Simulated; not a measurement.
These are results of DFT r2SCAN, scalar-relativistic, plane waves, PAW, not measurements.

Plane waves to 500 eV, a k mesh through Γ of 8×8×8 on the computed 4-atom cell and Gaussian smearing (0.02 eV); no spin polarisation.

```yaml
crystal:
  lattice:
    - [-1.90682, 2.52251, 2.83746]
    - [1.90682, -2.52251, 2.83746]
    - [1.90682, 2.52251, -2.83746]
  atoms:
    - { symbol: Li, position: [0.73600, 0.23600, 0.50000] }
    - { symbol: Li, position: [0.26400, 0.76400, 0.50000] }
    - { symbol: C, position: [0.12690, 0.00000, 0.12690] }
    - { symbol: C, position: [0.87310, 0.00000, 0.87310] }
```

(1) Is this geometry at equilibrium? Which atom feels the largest force?

(2) Give all forces and the stress.

Answers

(1) It isn't. Atom 3 (C) feels (0.00, -1.82, 0.00) eV/Å, 1.824 eV/Å in size, and symmetry-related atoms feel the same size.

(2)
| atom | Fx | Fy | Fz |
| --- | --- | --- | --- |
| Li1 | 0.000 | 0.000 | 0.034 |
| Li2 | 0.000 | 0.000 | -0.034 |
| C3 | 0.000 | -1.824 | 0.000 |
| C4 | 0.000 | 1.824 | 0.000 |
Stress (GPa, compression positive):
```
 -4.04   0.00   0.00
  0.00 -12.86   0.00
  0.00   0.00  -4.71
```

Run time: the r2SCAN single point behind this (4 atoms in its input) took 6.1 s on one thread (processor not recorded). Command: `dft run input.yaml --threads 1 --pin off --max-ram 1331MiB --backend cpu --events-out ev --progress --plain --runs-dir out`. The program was a development build.
